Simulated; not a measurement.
# Searching the electronic states of FeSe

Is FeSe magnetic at this level, in which order, and do all starts find it? Single-point runs from several starts follow. We look at FeSe: its experimental structure (space group P4/nmm), with 4 atoms per cell. Source: COD entry 4002152.

Program: an electronic-structure code. Level of theory: DFT PBE, PAW, plane waves, scalar-relativistic. These are calculated values, not measurements.

**1. The starting structure**

Symmetry: P4/nmm, No. 129, tetragonal system. The conventional cell has a = 3.774 Å, b = 3.774 Å, c = 5.522 Å, α = 90.00°, β = 90.00°, γ = 90.00°. Around Fe (site symmetry -4m2) lie 4 Se at 2.39 Å and 4 Fe at 2.67 Å. Se (site symmetry 4mm) is surrounded by 4 Fe at 2.39 Å.

As a file:

```xyz
4
Lattice="3.7735 0.0000 0.0000 0.0000 3.7735 0.0000 0.0000 0.0000 5.5223" Properties=species:S:1:pos:R:3 pbc="T T T"
Fe    0.0000    0.0000    0.0000
Fe    1.8868    1.8868    0.0000
Se    0.0000    1.8868    1.4648
Se    1.8868    0.0000    4.0574
```

Labels such as Se4 number the atoms in the order of the input file.

First come: parallel moments, plain SCF; opposed moments +-, plain SCF; no spin polarisation; spin on, no moments given (the program may seed its own), plain SCF. Further starts follow from what these give.

“Plain SCF” means no search for lower states. 

Site moments are integrals over atomic spheres and don't add up to the total.

**2. Parallel moments, plain SCF**

input.yaml reads:

```yaml
crystal:
  lattice:
    - [3.77354, 0.0, 0.0]
    - [0.0, 3.77354, 0.0]
    - [0.0, 0.0, 5.52226]
  atoms:
    - { symbol: Fe, position: [0.0, 0.0, 0.0], spin: 4.0 }
    - { symbol: Fe, position: [0.5, 0.5, 0.0], spin: 4.0 }
    - { symbol: Se, position: [0.0, 0.5, 0.26526] }
    - { symbol: Se, position: [0.5, 0.0, 0.73474] }
magnetization:
  spin_polarized: true
hamiltonian:
  xc: pbe
  pseudopotentials: { kind: paw }
basis:
  ecutwfc: 420
kpoints:
  mp_grid: { grid: [6, 6, 4] }
scf:
  occupations: { method: fermi_dirac, width: 0.1 }
  lower_state_search: "off"
output:
  forces: true
  stress: true
```

What it wrote, shortened:

```text
[...]
Pseudopotentials: kind: paw
Pseudopotential: Fe, paw, valence charge 16, recommended cutoff 420 eV (normal), Fe.paw
Pseudopotential: Se, paw, valence charge 16, recommended cutoff 420 eV (normal), Se.paw
Functional definition: PBE
[...]
Crystal: 4 atoms, lattice volume = 78.635 Å³
Basis set: ecut = 420 eV, 1507 PW (Γ), exchange–correlation on 54×54×80 points (8 copies of the dense FFT grid, shifted against one another)
Bands: 44, of which v1, the nominal top of the filled ones, is band 32 counted from 1 (31 counted from 0)
Symmetry: 16 space group operations
Space group: P4/nmm (ITA 129), of the structure as read, at distance tolerance 4.3e-5 Å
Magnetic group: BNS 129.411 (UNI 1071), of the structure as read, at distance tolerance 4.3e-5 Å
k-points: 30 of 144
[...]
Starting moments: Σ|m| = 8 μB on 2 of 4 sites
[...]
SCF iter   1: F=—  HF=-19899.973169 eV  |F-HF|=—  |Δ(HF+E_count)|=         —  Δρ=9.06e-2 (↑4.14e-2 ↓9.06e-2)  dr2=5.72e0  dr2_m=2.98e0  M=5.324 μB ∫|m|=5.455 μB  β_m=0.30  ethr=3.10e-3  ⟨swp⟩=7.4  Hψ=10320  notcnv=0  defer=4
[...]
spin=Collinear: Kerker preconditioning applied to the charge; magnetization (m = ρ↑ − ρ↓) channel mixes plain (no charge-response kernel on spin).
[...]
spin-set hold released at iteration 2 (the charge has settled, or the pull on large starting moments outlasts its swing): the magnetisation degrees of freedom join the quasi-Newton model from the next iteration; the mixer history was flushed
[...]
SCF iter  25: F=-19899.976839 eV  HF=-19899.976839 eV  |F-HF|=2.33e-8  |Δ(HF+E_count)|=   5.55e-9  Δρ=3.57e-6 (↑1.76e-6 ↓3.57e-6)  dr2=2.29e-8  dr2_m=8.62e-10  M=0.685 μB ∫|m|=0.862 μB  ethr=3.76e-11  ⟨swp⟩=2.0  Hψ=7293  notcnv=0
[...]
SCF converged after 25 iterations
Magnetization: 0.6847 μB (32.3423 up, 31.6577 down)
Absolute magnetization: 0.8583 μB (∫|ρ↑−ρ↓|, with the PAW one-centre terms)
Spin contamination: 0.0151 ħ² per cell (⟨S²⟩ above its minimum at these occupations)
Per-site moments (μB) at R_I (Å): [(0.3699550235039794, 0.9853175095608421), (0.36995502350397935, 0.9853175095608421), (-0.027232586129571426, 0.9853175095608421), (-0.027232586129571443, 0.9853175095608423)]
Free energy (F): -19899.976839 eV
[...]
E sigma→0 (E₀):  -19899.917514 eV
Entropy (-TS):   -0.118651 eV (-29.663 meV/atom)
Fermi energy:    10.382218 eV
[...]
--- Forces (eV/Å), atoms counted from 1 ---
  atom   1  Fe    -0.00000000     0.00000000     0.00000000
  atom   2  Fe     0.00000000     0.00000000    -0.00000000
  atom   3  Se     0.00000000     0.00000000    -1.54840629
  atom   4  Se    -0.00000000     0.00000000     1.54840629
[...]
--- Stress (GPa, compression-positive) ---
       -9.164064      -0.000000       0.000000
       -0.000000      -9.164064       0.000000
        0.000000       0.000000      -7.221434
  P = ⅓ Tr σ = -8.5165 GPa (-85.165 kbar)
```

Wall time 4.1 s (2 threads of an x86-64 CPU, shared host); peak memory 0.52 GiB.

End: ferromagnetic, site moments Fe1 0.37, Fe2 0.37 μB, total 0.68 μB per cell, no gap on the k-mesh.

**3. Opposed moments +-, plain SCF**

input.yaml, as its differences from that of step 2:

```diff
@@ -7,3 +7,3 @@
     - { symbol: Fe, position: [0.0, 0.0, 0.0], spin: 4.0 }
-    - { symbol: Fe, position: [0.5, 0.5, 0.0], spin: 4.0 }
+    - { symbol: Fe, position: [0.5, 0.5, 0.0], spin: -4.0 }
     - { symbol: Se, position: [0.0, 0.5, 0.26526] }
```

What it wrote, shortened:

```text
[... 12 lines as in an earlier run ...]
Symmetry: 8 space group operations
Space group: P-4m2 (ITA 115), of the structure as read, at distance tolerance 4.3e-5 Å
Magnetic group: BNS 129.418 (UNI 1078), of the structure as read, at distance tolerance 4.3e-5 Å
k-points: 30 of 144 (time reversal used)
[... 6 lines as in an earlier run ...]
Starting moments: Σ|m| = 8 μB on 2 of 4 sites
Starting magnetic order: antiferromagnet; an inversion exchanges its spin sublattices: spin-degenerate at every k-point
[... 2 lines as in an earlier run ...]
SCF iter   1: F=—  HF=-19900.534567 eV  |F-HF|=—  |Δ(HF+E_count)|=         —  Δρ=8.13e-2 (↑8.13e-2 ↓8.13e-2)  dr2=7.07e0  dr2_m=3.98e0  M=-0.000 μB ∫|m|=5.248 μB  β_m=0.30  ethr=3.10e-3  ⟨swp⟩=5.4  Hψ=9805  notcnv=0  defer=32
[...]
[... 1 line as in an earlier run ...]
[...]
[... 1 line as in an earlier run ...]
[...]
Magnetization: 0.0001 μB (32.0000 up, 32.0000 down)
Absolute magnetization: 4.4463 μB (∫|ρ↑−ρ↓|, with the PAW one-centre terms)
Spin contamination: 1.6243 ħ² per cell (⟨S²⟩ above its minimum at these occupations)
Per-site moments (μB) at R_I (Å): [(2.004348324671981, 0.9853175095608421), (-2.0042907543499573, 0.9853175095608421), (-3.1828958612639695e-6, 0.9853175095608421), (-3.1828958602908756e-6, 0.9853175095608423)]
Free energy (F): -19900.275852 eV
[...]
E sigma→0 (E₀):  -19900.223765 eV
Entropy (-TS):   -0.104174 eV (-26.043 meV/atom)
Fermi energy:    10.503859 eV
[...]
--- Forces (eV/Å), atoms counted from 1 ---
  atom   1  Fe    -0.00000000     0.00000000     0.00000000
  atom   2  Fe     0.00000000    -0.00000000    -0.00000000
  atom   3  Se     0.00000000    -0.00000000    -0.55895127
  atom   4  Se    -0.00000000     0.00000000     0.55895127
[...]
--- Stress (GPa, compression-positive) ---
       -2.484259      -0.000000      -0.000000
       -0.000000      -2.484259      -0.000000
       -0.000000      -0.000000      -1.058350
  P = ⅓ Tr σ = -2.0090 GPa (-20.090 kbar)
```

Run time: 3.6 s. Hardware: 2 threads of an x86-64 CPU, shared host; peak memory 0.49 GiB.

End: antiferromagnetic (magnetic neighbours of Fe1 with a moment over 0.3 of its own that point the other way: 4 of 4 at 2.67 Å, 0 of 4 at 3.77 Å), site moments Fe1 2.00, Fe2 -2.00 μB, total 0.00 μB per cell, no gap on the k-mesh. Against step 2, the lowest until now, it is 74.8 meV/atom lower.

**4. No spin polarisation**

input.yaml, as its differences from that of step 3:

```diff
@@ -6,8 +6,6 @@
   atoms:
-    - { symbol: Fe, position: [0.0, 0.0, 0.0], spin: 4.0 }
-    - { symbol: Fe, position: [0.5, 0.5, 0.0], spin: -4.0 }
+    - { symbol: Fe, position: [0.0, 0.0, 0.0] }
+    - { symbol: Fe, position: [0.5, 0.5, 0.0] }
     - { symbol: Se, position: [0.0, 0.5, 0.26526] }
     - { symbol: Se, position: [0.5, 0.0, 0.73474] }
-magnetization:
-  spin_polarized: true
 hamiltonian:
```

What it wrote, shortened:

```text
[... 11 lines as in an earlier run ...]
Bands: 37, of which v1, the nominal top of the filled ones, is band 32 counted from 1 (31 counted from 0)
[... 8 lines as in an earlier run ...]
[...]
[... 2 lines as in an earlier run ...]
SCF iter   1: F=—  HF=-19899.972323 eV  |F-HF|=—  |Δ(HF+E_count)|=         —  Δρ=4.59e-3  dr2=9.47e-3  ethr=1.77e-3  ⟨swp⟩=5.4  Hψ=3888  notcnv=0
[...]
SCF iter   7: F=-19899.972547 eV  HF=-19899.972547 eV  |F-HF|=1.77e-9  |Δ(HF+E_count)|=   1.12e-8  Δρ=1.75e-6  dr2=1.23e-9  ethr=1.56e-10  ⟨swp⟩=4.3  Hψ=4161  notcnv=0
[...]
SCF converged after 7 iterations
Free energy (F): -19899.972547 eV
[...]
E sigma→0 (E₀):  -19899.910528 eV
Entropy (-TS):   -0.124039 eV (-31.010 meV/atom)
Fermi energy:    10.354105 eV
[...]
--- Forces (eV/Å), atoms counted from 1 ---
  atom   1  Fe    -0.00000000     0.00000000     0.00000000
  atom   2  Fe     0.00000000     0.00000000    -0.00000000
  atom   3  Se     0.00000000     0.00000000    -1.65578558
  atom   4  Se    -0.00000000     0.00000000     1.65578558
[...]
--- Stress (GPa, compression-positive) ---
       -9.152302      -0.000000       0.000000
       -0.000000      -9.152302       0.000000
        0.000000       0.000000      -7.840932
  P = ⅓ Tr σ = -8.7152 GPa (-87.152 kbar)
```

Run time: 0.79 s. Hardware: 2 threads of an x86-64 CPU, shared host; peak memory 0.46 GiB.

Result: non-magnetic (no spin polarisation), no gap on the k-mesh. It lies 75.8 meV/atom above the lowest state so far (step 3).

**5. Spin on, no moments given (the program may seed its own), plain SCF**

input.yaml, as its differences from that of step 4:

```diff
@@ -23 +23,3 @@
   stress: true
+magnetization:
+  spin_polarized: true
```

What it wrote, shortened:

```text
band count auto-derived: 40 (N_el = 64.0; filled up to band 32; 39 by the electrons, moments and atoms)
[... 11 lines as in an earlier run ...]
Bands: 40, of which v1, the nominal top of the filled ones, is band 32 counted from 1 (31 counted from 0)
[... 8 lines as in an earlier run ...]
[...]
[... 2 lines as in an earlier run ...]
SCF iter   1: F=—  HF=-19918.937381 eV  |F-HF|=—  |Δ(HF+E_count)|=         —  Δρ=2.03e-1 (↑2.03e-1 ↓2.03e-1)  dr2=1.85e2  dr2_m=0.00e0  M=0.000 μB ∫|m|=0.000 μB  β_m=0.30  ethr=3.10e-3  ⟨swp⟩=5.9  Hψ=4373  notcnv=0  defer=1
[...]
[... 1 line as in an earlier run ...]
[...]
SCF iter  34: F=-19899.976839 eV  HF=-19899.976839 eV  |F-HF|=1.67e-10  |Δ(HF+E_count)|=   1.43e-8  Δρ=1.79e-6 (↑1.79e-6 ↓1.38e-6)  dr2=2.08e-9  dr2_m=9.97e-10  M=0.685 μB ∫|m|=0.862 μB  ethr=7.83e-11  ⟨swp⟩=2.1  Hψ=8829  notcnv=0
[...]
SCF converged after 34 iterations
Magnetization: 0.6848 μB (32.3424 up, 31.6576 down)
Absolute magnetization: 0.8585 μB (∫|ρ↑−ρ↓|, with the PAW one-centre terms)
Spin contamination: 0.0151 ħ² per cell (⟨S²⟩ above its minimum at these occupations)
Per-site moments (μB) at R_I (Å): [(0.3700261923335754, 0.9853175095608421), (0.37002619233357503, 0.9853175095608421), (-0.027237358088788167, 0.9853175095608421), (-0.02723735808878774, 0.9853175095608423)]
Free energy (F): -19899.976839 eV
[...]
E sigma→0 (E₀):  -19899.917515 eV
Entropy (-TS):   -0.118649 eV (-29.662 meV/atom)
Fermi energy:    10.382172 eV
[... 26 lines left out: energy terms, forces, stress ...]
```

It took 4.8 s on 2 threads of an x86-64 CPU, shared host; peak memory 0.5 GiB.

This is the state of step 2 again (ferromagnetic), after 34 iterations.

**6. Parallel moments scaled by 0.2, plain SCF**

input.yaml, as its differences from that of step 5:

```diff
@@ -6,6 +6,8 @@
   atoms:
-    - { symbol: Fe, position: [0.0, 0.0, 0.0] }
-    - { symbol: Fe, position: [0.5, 0.5, 0.0] }
+    - { symbol: Fe, position: [0.0, 0.0, 0.0], spin: 0.8 }
+    - { symbol: Fe, position: [0.5, 0.5, 0.0], spin: 0.8 }
     - { symbol: Se, position: [0.0, 0.5, 0.26526] }
     - { symbol: Se, position: [0.5, 0.0, 0.73474] }
+magnetization:
+  spin_polarized: true
 hamiltonian:
@@ -23,3 +25 @@
   stress: true
-magnetization:
-  spin_polarized: true
```

What it wrote, shortened:

```text
[... 22 lines as in an earlier run ...]
Starting moments: Σ|m| = 1.6 μB on 2 of 4 sites
[... 2 lines as in an earlier run ...]
SCF iter   1: F=—  HF=-19902.436972 eV  |F-HF|=—  |Δ(HF+E_count)|=         —  Δρ=8.55e-2 (↑4.13e-2 ↓8.55e-2)  dr2=2.29e1  dr2_m=4.80e-1  M=0.462 μB ∫|m|=0.872 μB  β_m=0.30  ethr=3.10e-3  ⟨swp⟩=5.5  Hψ=8663  notcnv=0
[...]
[... 1 line as in an earlier run ...]
[...]
spin-set hold released at iteration 15 (site moments contracting): the magnetisation degrees of freedom join the quasi-Newton model from the next iteration; the mixer history was flushed
[...]
SCF iter  24: F=-19899.976839 eV  HF=-19899.976839 eV  |F-HF|=2.10e-8  |Δ(HF+E_count)|=   7.81e-8  Δρ=3.57e-6 (↑2.00e-6 ↓3.57e-6)  dr2=2.14e-8  dr2_m=9.38e-10  M=0.685 μB ∫|m|=0.863 μB  ethr=8.76e-12  ⟨swp⟩=1.9  Hψ=8019  notcnv=0
[...]
SCF converged after 24 iterations
Magnetization: 0.6849 μB (32.3424 up, 31.6576 down)
Absolute magnetization: 0.8585 μB (∫|ρ↑−ρ↓|, with the PAW one-centre terms)
Spin contamination: 0.0151 ħ² per cell (⟨S²⟩ above its minimum at these occupations)
Per-site moments (μB) at R_I (Å): [(0.3700509799721722, 0.9853175095608421), (0.37005097997217207, 0.9853175095608421), (-0.027241304448818674, 0.9853175095608421), (-0.02724130444881862, 0.9853175095608423)]
Free energy (F): -19899.976839 eV
[...]
E sigma→0 (E₀):  -19899.917515 eV
Entropy (-TS):   -0.118648 eV (-29.662 meV/atom)
Fermi energy:    10.382132 eV
[... 26 lines left out: energy terms, forces, stress ...]
```

Wall time 3.9 s (2 threads of an x86-64 CPU, shared host); peak memory 0.51 GiB.

This is the state of step 2 again (ferromagnetic), after 24 iterations.

**7. Moments +- scaled by 0.5, plain SCF**

input.yaml, as its differences from that of step 6:

```diff
@@ -6,4 +6,4 @@
   atoms:
-    - { symbol: Fe, position: [0.0, 0.0, 0.0], spin: 0.8 }
-    - { symbol: Fe, position: [0.5, 0.5, 0.0], spin: 0.8 }
+    - { symbol: Fe, position: [0.0, 0.0, 0.0], spin: 2.0 }
+    - { symbol: Fe, position: [0.5, 0.5, 0.0], spin: -2.0 }
     - { symbol: Se, position: [0.0, 0.5, 0.26526] }
```

What it wrote, shortened:

```text
[... 11 lines as in an earlier run ...]
Bands: 41, of which v1, the nominal top of the filled ones, is band 32 counted from 1 (31 counted from 0)
[... 10 lines as in an earlier run ...]
Starting moments: Σ|m| = 4 μB on 2 of 4 sites
Starting magnetic order: antiferromagnet; an inversion exchanges its spin sublattices: spin-degenerate at every k-point
[... 2 lines as in an earlier run ...]
SCF iter   1: F=—  HF=-19902.112737 eV  |F-HF|=—  |Δ(HF+E_count)|=         —  Δρ=6.12e-2 (↑6.12e-2 ↓6.12e-2)  dr2=1.75e1  dr2_m=6.37e-1  M=-0.000 μB ∫|m|=2.920 μB  β_m=0.30  ethr=3.10e-3  ⟨swp⟩=5.5  Hψ=9009  notcnv=0  defer=5
[...]
[... 1 line as in an earlier run ...]
[...]
spin-set hold released at iteration 7 (site moments contracting): the magnetisation degrees of freedom join the quasi-Newton model from the next iteration; the mixer history was flushed
[...]
SCF iter  21: F=-19900.275852 eV  HF=-19900.275852 eV  |F-HF|=5.54e-8  |Δ(HF+E_count)|=   9.36e-9  Δρ=4.32e-6 (↑4.25e-6 ↓4.32e-6)  dr2=6.93e-8  dr2_m=2.57e-9  M=0.000 μB ∫|m|=4.446 μB  ethr=1.56e-10  ⟨swp⟩=3.0  Hψ=7637  notcnv=0
[...]
SCF converged after 21 iterations
Magnetization: 0.0000 μB (32.0000 up, 32.0000 down)
Absolute magnetization: 4.4464 μB (∫|ρ↑−ρ↓|, with the PAW one-centre terms)
Spin contamination: 1.6243 ħ² per cell (⟨S²⟩ above its minimum at these occupations)
Per-site moments (μB) at R_I (Å): [(2.004396142088208, 0.9853175095608421), (-2.0043509726609012, 0.9853175095608421), (-2.069412943703489e-6, 0.9853175095608421), (-2.069412943666601e-6, 0.9853175095608423)]
Free energy (F): -19900.275852 eV
[...]
E sigma→0 (E₀):  -19900.223762 eV
Entropy (-TS):   -0.104180 eV (-26.045 meV/atom)
Fermi energy:    10.504011 eV
[... 26 lines left out: energy terms, forces, stress ...]
```

Run time: 4.4 s. Hardware: 2 threads of an x86-64 CPU, shared host; peak memory 0.49 GiB.

This is the state of step 3 again (antiferromagnetic), after 21 iterations.

**8. A moment on one site alone, plain SCF**

input.yaml, as its differences from that of step 7:

```diff
@@ -6,4 +6,4 @@
   atoms:
-    - { symbol: Fe, position: [0.0, 0.0, 0.0], spin: 2.0 }
-    - { symbol: Fe, position: [0.5, 0.5, 0.0], spin: -2.0 }
+    - { symbol: Fe, position: [0.0, 0.0, 0.0], spin: 4.0 }
+    - { symbol: Fe, position: [0.5, 0.5, 0.0] }
     - { symbol: Se, position: [0.0, 0.5, 0.26526] }
```

What it wrote, shortened:

```text
[... 14 lines as in an earlier run ...]
Magnetic group: BNS 115.283 (UNI 943), of the structure as read, at distance tolerance 4.3e-5 Å
[... 7 lines as in an earlier run ...]
Starting moments: Σ|m| = 4 μB on 1 of 4 sites
[... 2 lines as in an earlier run ...]
SCF iter   1: F=—  HF=-19901.573030 eV  |F-HF|=—  |Δ(HF+E_count)|=         —  Δρ=8.64e-2 (↑7.28e-2 ↓8.64e-2)  dr2=2.49e1  dr2_m=9.29e-1  M=2.374 μB ∫|m|=3.566 μB  β_m=0.30  ethr=3.10e-3  ⟨swp⟩=5.5  Hψ=8918  notcnv=0  defer=4
[...]
[... 1 line as in an earlier run ...]
[...]
spin-set hold released at iteration 9 (the charge has settled, or the pull on large starting moments outlasts its swing): the magnetisation degrees of freedom join the quasi-Newton model from the next iteration; the mixer history was flushed
[...]
SCF iter  26: F=-19900.275852 eV  HF=-19900.275852 eV  |F-HF|=7.10e-9  |Δ(HF+E_count)|=  3.46e-10  Δρ=1.84e-6 (↑1.60e-6 ↓1.84e-6)  dr2=9.61e-9  dr2_m=5.47e-10  M=-0.000 μB ∫|m|=4.446 μB  ethr=1.56e-10  ⟨swp⟩=3.3  Hψ=6672  notcnv=0
[...]
SCF converged after 26 iterations
Magnetization: -0.0000 μB (32.0000 up, 32.0000 down)
Absolute magnetization: 4.4463 μB (∫|ρ↑−ρ↓|, with the PAW one-centre terms)
Spin contamination: 1.6243 ħ² per cell (⟨S²⟩ above its minimum at these occupations)
Per-site moments (μB) at R_I (Å): [(2.0043266395339083, 0.9853175095608421), (-2.004340916123065, 0.9853175095608421), (7.138712628660846e-7, 0.9853175095608421), (7.138712628318363e-7, 0.9853175095608423)]
Free energy (F): -19900.275852 eV
[...]
E sigma→0 (E₀):  -19900.223765 eV
Entropy (-TS):   -0.104174 eV (-26.044 meV/atom)
Fermi energy:    10.503926 eV
[... 26 lines left out: energy terms, forces, stress ...]
```

Wall time 5.4 s (2 threads of an x86-64 CPU, shared host); peak memory 0.48 GiB.

The run ends in the same state as step 3 (antiferromagnetic); it took 26 iterations.

**9. Parallel moments, spin not held back in the first iterations, no switch to direct minimisation**

input.yaml, as its differences from that of step 8:

```diff
@@ -7,3 +7,3 @@
     - { symbol: Fe, position: [0.0, 0.0, 0.0], spin: 4.0 }
-    - { symbol: Fe, position: [0.5, 0.5, 0.0] }
+    - { symbol: Fe, position: [0.5, 0.5, 0.0], spin: 4.0 }
     - { symbol: Se, position: [0.0, 0.5, 0.26526] }
@@ -22,2 +22,4 @@
   lower_state_search: "off"
+  algorithm: density_mixing
+  mixing: { spin_hold: "off" }
 output:
```

What it wrote, shortened:

```text
[... 22 lines as in an earlier run ...]
Starting moments: Σ|m| = 8 μB on 2 of 4 sites
[... 2 lines as in an earlier run ...]
SCF iter   1: F=—  HF=-19899.668995 eV  |F-HF|=—  |Δ(HF+E_count)|=         —  Δρ=1.00e-1 (↑4.84e-2 ↓1.00e-1)  dr2=6.29e0  dr2_m=3.80e0  M=5.230 μB ∫|m|=5.315 μB  β_m=0.30  ethr=3.10e-3  ⟨swp⟩=7.4  Hψ=10353  notcnv=0  defer=3
[...]
[... 1 line as in an earlier run ...]
[...]
SCF iter  25: F=-19899.976839 eV  HF=-19899.976839 eV  |F-HF|=1.90e-8  |Δ(HF+E_count)|=   1.03e-8  Δρ=2.68e-6 (↑2.68e-6 ↓2.15e-6)  dr2=2.38e-8  dr2_m=1.10e-10  M=0.685 μB ∫|m|=0.863 μB  ethr=1.19e-10  ⟨swp⟩=2.0  Hψ=7240  notcnv=0
[...]
SCF converged after 25 iterations
Magnetization: 0.6849 μB (32.3424 up, 31.6576 down)
Absolute magnetization: 0.8585 μB (∫|ρ↑−ρ↓|, with the PAW one-centre terms)
Spin contamination: 0.0151 ħ² per cell (⟨S²⟩ above its minimum at these occupations)
Per-site moments (μB) at R_I (Å): [(0.3700578368607897, 0.9853175095608421), (0.37005783686078964, 0.9853175095608421), (-0.02723950461734313, 0.9853175095608421), (-0.02723950461734319, 0.9853175095608423)]
Free energy (F): -19899.976839 eV
[...]
E sigma→0 (E₀):  -19899.917513 eV
Entropy (-TS):   -0.118652 eV (-29.663 meV/atom)
Fermi energy:    10.382248 eV
[... 26 lines left out: energy terms, forces, stress ...]
```

Wall time 4 s (2 threads of an x86-64 CPU, shared host); peak memory 0.51 GiB.

The run ends in the same state as step 2 (ferromagnetic); it took 25 iterations.

**10. All ends together**

```csv
step,iterations,state,moments of Fe1 Fe2 (μB),total (μB),gap (eV),pressure (GPa),above lowest (meV/atom)
2,25,2,0.37 0.37,0.68,none,-8.5,74.8
3,16,1,2.00 -2.00,0.00,none,-2.0,0.0
4,7,3,0.00 0.00,0.00,none,-8.7,75.8
5,34,2,0.37 0.37,0.68,none,-8.5,74.8
6,24,2,0.37 0.37,0.68,none,-8.5,74.8
7,21,1,2.00 -2.00,0.00,none,-2.0,0.0
8,26,1,2.00 -2.00,0.00,none,-2.0,0.0
9,25,2,0.37 0.37,0.68,none,-8.5,74.8
```

States are numbered from the lowest. Starts by step: 2 parallel moments, plain SCF; 3 opposed moments +-, plain SCF; 4 no spin polarisation; 5 spin on, no moments given (the program may seed its own), plain SCF; 6 parallel moments scaled by 0.2, plain SCF; 7 moments +- scaled by 0.5, plain SCF; 8 a moment on one site alone, plain SCF; 9 parallel moments, spin not held back in the first iterations, no switch to direct minimisation.

The 8 runs of this session took 31 s in all, from 0.79 s to 5.4 s each.

Decimal logarithm of the largest residual (eV) by iteration, counted through all cycles of a run (7 of the 8 runs):

```csv
iteration,step 2,step 3,step 4,step 5,step 6,step 7,step 8
1,0.8,0.8,-2.0,2.3,1.4,1.2,1.4
2,0.2,0.4,-1.7,1.2,0.5,0.3,1.9
3,0.1,0.3,-3.2,0.9,0.3,0.2,1.0
4,0.1,0.4,-4.2,0.3,-0.7,-0.7,0.2
5,-1.2,-1.0,-5.6,1.4,-0.8,-0.8,0.5
7,-2.0,-0.3,-8.9,0.2,-1.6,-1.1,0.3
10,-2.0,-3.6,-,-1.3,-3.5,-2.5,-0.1
13,-1.4,-5.4,-,-1.9,-3.6,-3.8,-0.6
16,-3.0,-7.1,-,-1.7,-3.9,-5.1,-2.0
19,-4.7,-,-,-1.6,-4.0,-4.7,-3.2
22,-6.5,-,-,-1.1,-7.2,-,-5.2
25,-7.6,-,-,-2.3,-,-,-6.8
28,-,-,-,-3.7,-,-,-
31,-,-,-,-5.4,-,-,-
34,-,-,-,-8.7,-,-,-
```

**11. Outcome**

| quantity | value |
| --- | --- |
| distinct states | 3 from 8 converged runs |
| lowest state from plain starts | antiferromagnetic |
| its moments | Fe1 2.00, Fe2 -2.00 μB |
| total moment | 0.00 μB per cell |
| gap on the k-mesh | none |
| pressure | -2.0 GPa |
| largest force | 0.559 eV/Å |
| next state | ferromagnetic, 74.8 meV/atom higher |
| highest state | non-magnetic (no spin polarisation), 75.8 meV/atom higher |

In words: The 8 converged runs end in 3 distinct states. Switching spin polarisation off costs 75.8 meV/atom in free energy, smearing entropy included. The best ferromagnetic state lies 74.8 meV/atom above the best antiferromagnetic one. The search isn't exhaustive: larger magnetic cells and non-collinear orders weren't tried.
